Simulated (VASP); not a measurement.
# IrRu under changes of volume

One of the cells (14.202 Å³/atom); the others are scaled copies at fixed shape and fractional positions:

```
CELL_PARAMETERS angstrom
2.74296 0.00000 0.00000
-1.37148 2.37547 0.00000
0.00000 0.00000 4.35938
ATOMIC_POSITIONS crystal
Ir 0.00000 0.00000 0.50000
Ru 0.66667 0.33333 0.00000
```

The cell comes from a database or a generator and needn't be the stable form of this composition.

| Item | Value |
| --- | --- |
| Program | VASP 6.6.1 |
| Functional | r2SCAN |
| Potentials or basis | VASP PAW PBE potentials, release 64 (Ir, Ru_pv) |
| Cutoff | 520 eV |
| k mesh | 11 × 11 × 6 |
| Occupations | fermi-dirac, width 0.05 eV |
| Spin | no spin polarisation |

| volume (Å³/atom) | energy over the lowest point (meV/atom) | pressure (GPa) |
| --- | --- | --- |
| 13.089 | 58.06 | 26.0 |
| 13.367 | 21.40 | 16.3 |
| 13.645 | 0.65 | 7.7 |
| 14.202 | 0.00 | -6.8 |
| 14.481 | ? | ? |
| 14.759 | 43.99 | -18.1 |

Problem. What does the run at 14.481 Å³/atom give?

Solution. Energy over the lowest point 17.07 meV/atom; pressure -12.8 GPa.

Worked out: A Birch-Murnaghan fit of order 3 (a polynomial in V^(-2/3)) to the other rows has its minimum at 13.93 Å³/atom with B0 = V·E''(V) = 360 GPa and B' = 5.1 at fixed shape and positions, which overstates the stiffness. It gives 17.11 meV/atom at 14.481 Å³/atom, against the run's 17.07, and -dE/dV = -12.8 GPa, against -12.8.

Energies are extrapolated to zero smearing.

Caveats: the PAW data sets were made with another functional, which shifts forces and pressure a little.

Timing: 6 timed runs behind this (r2SCAN equation of state; inputs of 2 atoms) needed 52 to 64 s of wall time each (median 56 s), on one MPI rank of Intel Xeon 6975P-C (Granite Rapids). Launch command: `mpirun -np 1 vasp_std > vasp.out`. The hosts were shared, so the times are rough.
